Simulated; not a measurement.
## CeCr₂Si₂C: settings compared

Run with:

```bash
dft run input.yaml --threads 1 --pin off --max-ram 2560MiB --backend cpu --events-out ev --progress --plain --runs-dir out
```

Input:

```yaml
crystal:
  lattice:
    - [4.058915, 0.0, 0.0]
    - [0.0, 4.058915, 0.0]
    - [0.0, 0.0, 5.346159]
  atoms:
    - { symbol: Ce, position: [0.0, 0.0, 0.0] }
    - { symbol: Si, position: [0.5, 0.5, 0.224] }
    - { symbol: Si, position: [0.5, 0.5, 0.776] }
    - { symbol: Cr, position: [0.0, 0.5, 0.5] }
    - { symbol: Cr, position: [0.5, 0.0, 0.5] }
    - { symbol: C, position: [0.0, 0.0, 0.5] }
  symmetry: { tolerance: 0.0003 }
kpoints:
  mp_grid: { grid: [5, 5, 4], shift: [0, 0, 0] }
magnetization:
  spin_polarized: false
scf:
  occupations: { method: fermi_dirac }
hamiltonian:
  pseudopotentials: { kind: paw }
  xc: pbe
basis:
  ecutwfc: 420
output:
  forces: true
  stress: true
  eigenvalues: true
```

Origin of the cell: a database entry, scaled a little.

The smearing width isn't typed, so it takes its default of 0.1 eV.

Output of this run (shortened):

```
band count auto-derived: 36 (N_el = 52.0; filled up to band 26; 32 by the electrons, moments and atoms)
Pseudopotentials: kind: paw
Pseudopotential: Ce, paw, valence charge 12, recommended cutoff 420 eV (normal), Ce.paw
Pseudopotential: Si, paw, valence charge 4, recommended cutoff 420 eV (normal), Si.paw
Pseudopotential: Cr, paw, valence charge 14, recommended cutoff 420 eV (normal), Cr.paw
Pseudopotential: C, paw, valence charge 4, recommended cutoff 420 eV (normal), C.paw
Functional definition: PBE
  exchange = pbe_x(kappa = kappa, mu = beta*pi^2/3)
  correlation = pbe_c(beta = beta)
Crystal: 6 atoms, lattice volume = 88.077 Å³
Basis set: ecut = 420 eV, 1721 PW (Γ), exchange–correlation on 60×60×72 points (8 copies of the dense FFT grid, shifted against one another)
Bands: 36, of which v1, the nominal top of the filled ones, is band 26 counted from 1 (25 counted from 0)
[… 11 lines left out …]
Initial density: superposition of atomic densities (neutral atoms: chi_scale 0, normalization atom), corrected by the library's trained network
Functional: x = pbe(κ = 0.804, μ = 0.219515), c = pbe(β = 0.066725)
SCF iter   1: F=—  HF=-14856.565566 eV  Δρ=6.99e-3  dr2=6.26e-2
SCF iter   2: F=—  HF=-14856.565024 eV  Δρ=3.54e-3  dr2=1.73e-2
SCF iter   3: F=—  HF=-14856.565343 eV  Δρ=8.44e-4  dr2=7.53e-4
SCF iter   4: F=—  HF=-14856.565246 eV  Δρ=2.27e-4  dr2=7.77e-5
SCF iter   5: F=—  HF=-14856.565317 eV  Δρ=5.94e-5  dr2=1.57e-6
SCF iter   6: F=—  HF=-14856.565318 eV  Δρ=2.33e-5  dr2=3.34e-7
SCF iter   7: F=-14856.565318 eV  HF=-14856.565318 eV  Δρ=9.67e-6  dr2=8.61e-8
SCF 1 converged in 7 iterations: F = -14856.565318 eV  dr2 = 8.61e-8
SCF converged after 7 iterations
Free energy (F): -14856.565318 eV
Harris-Foulkes:  -14856.565318 eV  (|F-HF|=7.42e-8)
Internal energy: -14856.340470 eV  (E = F + TS)
E sigma→0 (E₀):  -14856.452894 eV
Entropy (-TS):   -0.224848 eV (-37.475 meV/atom)
Fermi energy:    13.996234 eV
--- Per-component energies (eV) ---
  E_band       = -354.473371
  E_kinetic    = 1229.292922
  E_local      = -4348.763863  (includes V_loc(G=0)·N_el)
  E_nonlocal   = 185.937729
  E_hartree    = 1895.852531
  E_xc         = -664.923681
  E_vxc        = -762.367416  (∫ρ·V_xc dr)
  E_paw        = -8989.235899  (= ΣΔE_a)
  E_vpaw       = -450.259399  (= ΣTr[D̂ρ^β])
  E_aug_tail   = 0.000681  (compensation charges beyond the density's cutoff)
  E_ewald      = -4164.500890
  E_smearing   = -0.224848  (= −TS)
  Σ components = -14856.565318   (vs F -14856.565318, Δ=0.00e0)
--- Forces (eV/Å), atoms counted from 1 ---
  atom   1  Ce     0.000000    -0.000000     0.000000
  atom   2  Si     0.000000     0.000000     0.561374
  atom   3  Si     0.000000     0.000000    -0.561374
  atom   4  Cr     0.000000    -0.000000     0.000000
  atom   5  Cr     0.000000    -0.000000     0.000000
  atom   6  C      0.000000     0.000000     0.000000
  max |Σ_I F_I| component: 0.0 eV/Å
--- Stress (GPa, compression-positive) ---
       -9.383968       0.000000       0.000000
        0.000000      -9.383968       0.000000
        0.000000       0.000000      -6.334219
  P = ⅓ Tr σ = -8.3674 GPa (-83.674 kbar)
```

The same input was run again with these changes:

1. `scf.convergence.dr2_threshold` default → 1.0e-08
2. `basis.ecutwfc` 420 → "29.4 Ry"
3. `basis.ecutwfc` 420 → "800 eV"
4. `basis.xc_grid` default → 3

```json
{"run": "base", "end": "converged", "SCF iterations": "7", "P (GPa)": "-8.37", "max force component (eV/Å)": "0.561", "gap on mesh (eV)": "none", "moment (μB)": "–", "ΔE(σ→0) (meV/atom)": "0"}
{"run": "1", "end": "converged", "SCF iterations": "9", "P (GPa)": "-8.37", "max force component (eV/Å)": "0.561", "gap on mesh (eV)": "none", "moment (μB)": "–", "ΔE(σ→0) (meV/atom)": "0.00"}
{"run": "2", "end": "converged", "SCF iterations": "8", "P (GPa)": "-8.36", "max force component (eV/Å)": "0.561", "gap on mesh (eV)": "none", "moment (μB)": "–", "ΔE(σ→0) (meV/atom)": "0.94"}
{"run": "3", "end": "converged", "SCF iterations": "8", "P (GPa)": "-8.39", "max force component (eV/Å)": "0.563", "gap on mesh (eV)": "none", "moment (μB)": "–", "ΔE(σ→0) (meV/atom)": "-1.77"}
{"run": "4", "end": "converged", "SCF iterations": "7", "P (GPa)": "-8.37", "max force component (eV/Å)": "0.561", "gap on mesh (eV)": "none", "moment (μB)": "–", "ΔE(σ→0) (meV/atom)": "0.00"}
```

Energies are compared only where functional, datasets, charge and starting cell are the same.

Caveats of the base run: f shells without a U or exact exchange are poorly placed; no spin polarisation, so a magnetic state may lie lower; no spin-orbit coupling, though heavy elements are present; the k mesh is coarse if the cell is a metal.

Run 2: the cutoff lies below the datasets' advice.

The base run took 1.9 s on 1 thread of Intel(R) Xeon(R) 6975P-C (Granite Rapids), with other jobs on the host, peak memory 0.45 GiB, from the program's own first density.
